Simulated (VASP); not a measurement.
# GaSe (R3m) in VASP: single point with PBE+D3(BJ)

Aim: the single point of GaSe with PBE+D3(BJ).

All numbers are computed with VASP 6.6.1; they aren't measurements. Logs are shortened: lines on timing, memory, paths and dates and some standing lists are left out, and cuts for length are marked.

**1. Starting point**

The structure is trigonal, space group R3m (No. 160). Conventional cell: a = 3.774 Å, b = 3.774 Å, c = 26.114 Å, α = 90.00°, β = 90.00°, γ = 120.00°. Ga (site symmetry 3m) is surrounded by 1 Ga at 2.44 Å and 3 Se at 2.47 Å. Ga (site symmetry 3m) is surrounded by 1 Ga at 2.44 Å and 3 Se at 2.47 Å. Around Se (site symmetry 3m) lie 3 Ga at 2.47 Å. Se (site symmetry 3m) has 3 Ga at 2.47 Å as nearest neighbours.

Measurements of this composition are mostly on another form, of space group No. 187.

**2. Single point, PBE+D3(BJ)**

Input file INCAR:

```
SYSTEM = GaSe
  PREC = Accurate
  ENCUT = 520
  EDIFF = 1E-6
  ISMEAR = 0
  SIGMA = 0.1
  LREAL = .FALSE.
  LASPH = .TRUE.
  NELM = 60
  ALGO = Fast
  ISIF = 2
  LWAVE = .FALSE.
  LCHARG = .FALSE.
  GGA = PE
  IVDW = 12
  NBANDS = 27
```

Input file KPOINTS:

```
regular mesh
0
G
  6 6 6
  0 0 0
```

Input file POSCAR:

```
GaSe
1.0
    1.8870902652      1.0895120726      8.7046986292
   -1.8870902652      1.0895120726      8.7046986292
    0.0000000000     -2.1790241452      8.7046986292
Ga Se
2 2
Direct
    0.9531865600      0.9531865600      0.9531865600
    0.0464604800      0.0464604800      0.0464604800
    0.2423276300      0.2423276300      0.2423276300
    0.4240253300      0.4240253300      0.4240253300
```

Potentials or basis: VASP PAW PBE potentials, release 64 (Ga_d, Se).

Command:

```sh
cat potpaw_PBE.64/Ga_d/POTCAR potpaw_PBE.64/Se/POTCAR > POTCAR
mpirun -np 1 vasp_std > vasp.out
```

OUTCAR:

```text
SYSTEM = GaSe
   PREC = Accurate
   ENCUT = 520
   EDIFF = 1E-6
   ISMEAR = 0
   LREAL = .FALSE.
   LASPH = .TRUE.
   NELM = 60
   ISIF = 2
   GGA = PE
   IVDW = 12
 IVDW          = 12

 ion  position               nearest neighbor table
   1  0.953  0.953  0.953-   2 2.44   3 2.47   3 2.47   3 2.47
   2  0.046  0.046  0.046-   1 2.44   4 2.47   4 2.47   4 2.47
   3  0.242  0.242  0.242-   1 2.47   1 2.47   1 2.47
   4  0.424  0.424  0.424-   2 2.47   2 2.47   2 2.47

  LATTYP: Found a trigonal (rhomboedric) cell.
 ALAT       =     8.9732895000
 COS(alpha) =     0.9115471185

  Lattice vectors:

 A1 = (   1.8870902652,   1.0895120726,   8.7046986292)
 A2 = (  -1.8870902652,   1.0895120726,   8.7046986292)
 A3 = (   0.0000000000,  -2.1790241452,   8.7046986292)

Analysis of symmetry for initial positions (statically):
=====================================================================
 Subroutine PRICEL returns:
 Original cell was already a primitive cell.

 Routine SETGRP: Setting up the symmetry group for a
 trigonal (rhombohedral) supercell.

 Subroutine GETGRP returns: Found  6 space group operations
 (whereof  6 operations were pure point group operations)
 out of a pool of 12 trial point group operations.

The static configuration has the point symmetry C_3v.

Analysis of symmetry for dynamics (positions and initial velocities):
=====================================================================
 Subroutine PRICEL returns:
 Original cell was already a primitive cell.

 Routine SETGRP: Setting up the symmetry group for a
 trigonal (rhombohedral) supercell.

 Subroutine GETGRP returns: Found  6 space group operations
 (whereof  6 operations were pure point group operations)
 out of a pool of 12 trial point group operations.

The dynamic configuration has the point symmetry C_3v.

 Subroutine INISYM returns: Found  6 space group operations
 (whereof  6 operations are pure point group operations),
 and found     1 'primitive' translations

----------------------------------------------------------------------------------------

                                     Primitive cell

  volume of cell :     107.3816

  direct lattice vectors                    reciprocal lattice vectors
     1.887090265  1.089512073  8.704698629     0.264958179  0.152973676  0.038293495
    -1.887090265  1.089512073  8.704698629    -0.264958179  0.152973676  0.038293495
     0.000000000 -2.179024145  8.704698629     0.000000000 -0.305947352  0.038293495

  length of vectors
     8.973289500  8.973289500  8.973289500     0.308334516  0.308334516  0.308334516
[... 89 lines left out ...]
   IBRION =     -1    ionic relax: 0-MD 1-quasi-New 2-CG
   NFREE  =      0    steps in history (QN), initial steepest desc. (CG)
   ISIF   =      2    stress and relaxation
   ISYM   =      2    0-nonsym 1-usesym 2-fastsym
   POTIM  = 0.5000    time-step for ionic-motion
   TEBEG  =    0.0;   TEEND  =   0.0 temperature during run
   PSTRESS=    0.0 pullay stress
   NELECT =      38.0000    total number of electrons
   NUPDOWN=      -1.0000    fix difference up-down
   EMIN   =  10.00;   EMAX   =-10.00  energy-range for DOS
   EFERMI =   0.00;   METHOD = LEGACY
   ISMEAR =     0;   SIGMA  =   0.10  broadening in eV -4-tet -1-fermi 0-gaus
   EFERMI_NEDOS =   21; number of points for ismear=-14 and -15
   IALGO  =     68    algorithm
   IMIX   =      4    mixing-type and parameters
     AMIX     =   0.40;   BMIX     =  1.00
     AMIX_MAG =   1.60;   BMIX_MAG =  1.00
  volume/ion in A,a.u.               =      26.85       181.16
  Fermi-wavevector in a.u.,A,eV,Ry     =   1.157958  2.188223 18.243598  1.340867
  Thomas-Fermi vector in A             =   2.294565
   LORBIT       =      0    0 simple, 1 ext, 2 COOP (PROOUT), +10 PAW based schemes
   GGA     = PE    functional components
   LHFCALC =     F    Hartree Fock is set to
   AEXX    =    0.0000 exact exchange contribution
   IVDW    =    12    specifies the selected vdW correction
   LEPSILON=     F    determine dielectric tensor
   LRPA    =     F    only Hartree local field effects (RPA)
 non-spin polarized calculation
 RMM-DIIS sequential band-by-band and
 Gauss-broadening in eV      SIGMA  =   0.10
  energy-cutoff  :      520.00
  volume of cell :      107.38
 maximum number of plane-waves:      2908
 NGX is ok and might be reduce to    70
   NGX = 33   NGY = 33   NGZ = 33

 number of electron      38.0000005 magnetization

 Free energy of the ion-electron system (eV)
  ---------------------------------------------------
  ext. energy  EPLUGINS =         0.00000000
  ---------------------------------------------------
  free energy    TOTEN  =       -15.14481058 eV

  energy without entropy =      -15.14481058  energy(sigma->0) =      -15.14481058

 E-fermi :   2.7527     XC(G=0):  -8.6892

 val. band max:        2.2994793941   @ k =   0.5000   0.5000   0.5000
 cond. band min:       3.6251686772   @ k =   0.5000   0.5000   0.5000
 fundamental gap:      1.3256892831
 Fermi energy:         2.7527302548

 k-point     1 :       0.0000    0.0000    0.0000
  band No.  band energies     occupation
      1     -12.5039      2.00000
      2     -12.3779      2.00000
      3     -12.3779      2.00000
      4     -12.3169      2.00000
      5     -12.3169      2.00000
      6     -12.3145      2.00000
[... 709 lines left out ...]
     26      10.0381      0.00000
     27      10.3640      0.00000

 [... further k-points ...]

------------------------ aborting loop because EDIFF is reached ----------------------------------------

 Edisp (eV)   -1.05761

 E8    (eV) :    -0.4647

  FORCE on cell =-STRESS in cart. coord.  units (eV):
  Direction    XX          YY          ZZ          XY          YZ          ZX
  --------------------------------------------------------------------------------------
  -------------------------------------------------------------------------------------
  Total       0.29662     0.29662     0.20101     0.00000     0.00000     0.00000
  in kB       4.42574     4.42574     2.99910     0.00000     0.00000     0.00000
  external pressure =        3.95 kB  Pullay stress =        0.00 kB

 VOLUME and BASIS-vectors are now :
 -----------------------------------------------------------------------------
  energy-cutoff  :      520.00
  volume of cell :      107.38
      direct lattice vectors                 reciprocal lattice vectors
     1.887090265  1.089512073  8.704698629     0.264958179  0.152973676  0.038293495
    -1.887090265  1.089512073  8.704698629    -0.264958179  0.152973676  0.038293495
     0.000000000 -2.179024145  8.704698629     0.000000000 -0.305947352  0.038293495

 POSITION                                       TOTAL-FORCE (eV/Angst)
 -----------------------------------------------------------------------------------
      0.00000      0.00000     24.89161         0.000000     -0.000000      0.113941
      0.00000      0.00000      1.21327         0.000000     -0.000000     -0.106366
      0.00000      0.00000      6.32817         0.000000     -0.000000     -0.290714
      0.00000      0.00000     11.07304         0.000000      0.000000      0.283138
 -----------------------------------------------------------------------------------
    total drift:                                0.000000      0.000000      0.000260

  FREE ENERGIE OF THE ION-ELECTRON SYSTEM (eV)
  ---------------------------------------------------
  free  energy   TOTEN  =       -16.2024175724 eV

  energy  without entropy=      -16.2024175724  energy(sigma->0) =      -16.20241757
```

OSZICAR:

```text
N       E                     dE             d eps       ncg     rms          rms(c)
DAV:   1     0.282990295046E+03    0.28299E+03   -0.17836E+04  1761   0.190E+03
DAV:   2     0.230802769987E+02   -0.25991E+03   -0.25057E+03  1872   0.436E+02
DAV:   3    -0.139881812536E+02   -0.37068E+02   -0.36557E+02  2186   0.133E+02
DAV:   4    -0.153759015668E+02   -0.13877E+01   -0.13836E+01  2004   0.268E+01
DAV:   5    -0.154072783781E+02   -0.31377E-01   -0.31339E-01  2145   0.388E+00    0.516E+00
RMM:   6    -0.151821109646E+02    0.22517E+00   -0.31676E-01  2525   0.395E+00    0.317E+00
RMM:   7    -0.151431322555E+02    0.38979E-01   -0.21074E-01  2399   0.217E+00    0.828E-01
RMM:   8    -0.151443733294E+02   -0.12411E-02   -0.33930E-02  2674   0.133E+00    0.194E-01
RMM:   9    -0.151446817828E+02   -0.30845E-03   -0.49841E-03  2436   0.599E-01    0.533E-02
RMM:  10    -0.151447330091E+02   -0.51226E-04   -0.12510E-03  2795   0.275E-01    0.463E-02
RMM:  11    -0.151448041511E+02   -0.71142E-04   -0.24372E-04  2667   0.114E-01    0.262E-02
RMM:  12    -0.151448092978E+02   -0.51468E-05   -0.73860E-05  2562   0.746E-02    0.142E-02
RMM:  13    -0.151448107005E+02   -0.14026E-05   -0.16569E-05  2404   0.290E-02    0.239E-03
RMM:  14    -0.151448105787E+02    0.12179E-06   -0.23852E-06  1709   0.149E-02
   1 F= -.16202418E+02 E0= -.16202418E+02  d E =-.312620E-12
```

stdout:

```text
POSCAR found type information on POSCAR GaSe
 POSCAR found :  2 types and       4 ions
 scaLAPACK will be used
 LDA part: xc-table for (Slater+PW92), standard interpolation
 POSCAR, INCAR and KPOINTS ok, starting setup
 FFT: planning ... GRIDC
 FFT: planning ... GRID_SOFT
 FFT: planning ... GRID
 WAVECAR not read
 entering main loop
```

Wall time 12 min (1 thread of Intel Xeon Platinum 8488C (Sapphire Rapids), shared host); peak memory 0.65 GiB.

Results:

```yaml
Free_energy: -16.2024 eV
Pressure: 0.4 GPa
Largest_force: 0.291 eV/Å
Band_gap_on_the_k_mesh: 1.33 eV, direct
Dispersion_energy_per_atom: -0.264 eV
```

Forces in eV/Å, atoms in the order of the input:
```
Ga   0.000  0.000  0.114
Ga   0.000  0.000 -0.106
Se   0.000  0.000 -0.291
Se   0.000  0.000  0.283
```

Levels at points of the mesh, in eV from the valence-band top:
| k point | band 16 | band 17 | band 18 | band 19 | band 20 | band 21 | band 22 | band 23 |
| --- | --- | --- | --- | --- | --- | --- | --- | --- |
| (0.00, 0.00, 0.00) | -1.03 | -0.92 | -0.92 | -0.89 | 1.90 | 2.53 | 4.33 | 4.33 |
| (0.50, 0.00, 0.00) | -2.35 | -2.14 | -2.05 | -1.72 | 1.77 | 2.06 | 4.11 | 4.18 |
| (0.50, 0.50, 0.00) | -2.39 | -2.22 | -2.09 | -1.63 | 1.72 | 2.08 | 3.91 | 4.16 |
| (0.50, 0.50, 0.50) | -1.05 | -0.89 | -0.89 | 0.00 | 1.33 | 2.52 | 4.31 | 4.31 |

A k mesh can miss the band edges.
